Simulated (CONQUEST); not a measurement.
Crystal: GaAs.

```
CELL_PARAMETERS angstrom
3.99777 0.00000 0.00000
0.00000 3.99777 0.00000
0.00000 0.00000 5.65370
ATOMIC_POSITIONS crystal
As 0.00826 0.50906 0.24884
As 0.50826 0.00906 0.74884
Ga 0.48894 0.50016 0.50949
Ga 0.98894 0.00016 0.00949
```

The cell isn't the ideal one: atoms moved at random, drawn with an rms of 0.05 Å.

Base run:

| Item | Value |
| --- | --- |
| Program | CONQUEST 1.3 |
| Functional | PBE |
| Potentials or basis | PseudoDojo NC PBE, DZ, grid cutoff 120 Ha |
| k mesh | 7 × 7 × 5 |
| Occupations | fermi-dirac, width 0.05 eV |
| Spin | no spin polarisation |

Its results: band gap on the k mesh 0.16 eV; pressure 4.7 GPa; largest force 0.916 eV/Å.

Q: The run is repeated on the same cell with these changes: potentials or basis from PseudoDojo NC PBE, DZ, grid cutoff 120 Ha to PseudoDojo NC PBE, DZP, grid cutoff 300 Ha. What comes out?

A: Band gap on the k mesh 0.22 eV; pressure 4.2 GPa; largest force 0.927 eV/Å.

Caveats: the box holds several primitive cells, so bands are folded and the points are those of the box's own zone; the basis of atomic orbitals isn't converged, which shifts pressures, moduli and gaps; the atomic basis is small (some runs); an odd mesh through Γ misses points on the zone boundary, where band edges often lie (some runs).

Time and hardware: of two timed runs behind this (PBE single point), the shorter needed 43 s of wall time and the longer 3.3 min, on one thread of Intel Xeon Platinum 8259CL (Skylake/Cascade Lake) or Intel Xeon Platinum 8375C (Ice Lake). Launch command: `Conquest`. The hosts were shared with other jobs, which can slow a run.
